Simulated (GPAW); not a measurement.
Mo3Pt:

```
Pt Mo
1.0
     3.97398    0.00000    0.00000
     0.00000    3.97398    0.00000
     0.00000    0.00000    3.97398
Pt Mo
1 3
Direct
  0.00000 0.00000 0.00000
  0.50000 0.50000 0.00000
  0.50000 0.00000 0.50000
  0.00000 0.50000 0.50000
```

The cell comes from a database or a generator and needn't be the stable form of this composition.

- Program: GPAW 26.7.0
- Task: relaxation of cell and atoms
- Functional: PBEsol
- Dispersion: D3(BJ)+ATM
- Potentials or basis: PAW data sets generated in the run's folder for this functional
- Cutoff: 600 eV
- Basis: pw
- k mesh: 7 × 7 × 7
- Occupations: fermi-dirac, width 0.05 eV
- Spin: no spin polarisation

At the start: pressure -15.9 GPa; volume 15.69 Å³/atom.

Q: Where does the relaxation end?

A: Over 4 steps the energy falls by 47.8 meV/atom and the volume is 14.77 Å³/atom (-5.8 %); space group Pm-3m (No. 221, to 0.05 Å).

Step by step:
```tsv
step	energy change (eV)	largest force (eV/Å)	pressure (GPa)	volume (Å³)
1	0.0000	0.0000	-15.92	62.76
2	-0.0902	0.0000	-11.95	61.72
3	-0.1904	0.0000	1.02	58.88
4	-0.1910	0.0000	-0.05	59.09
```

Final structure:
```xyz
4
Lattice="3.8950 0.0000 0.0000 0.0000 3.8950 0.0000 0.0000 0.0000 3.8950" Properties=species:S:1:pos:R:3 pbc="T T T"
Pt    0.0000    0.0000    0.0000
Mo    1.9475    1.9475    0.0000
Mo    1.9475    0.0000    1.9475
Mo    0.0000    1.9475    1.9475
```

Caveat: the real-space grid changes only in steps as the cell moves; pairwise dispersion overbinds metals, which lowers pressure and volume.

Time and hardware: the GPAW run behind this (4 atoms in its input) needed 3 min on one thread of Arm Neoverse V1. The host was shared with other jobs.
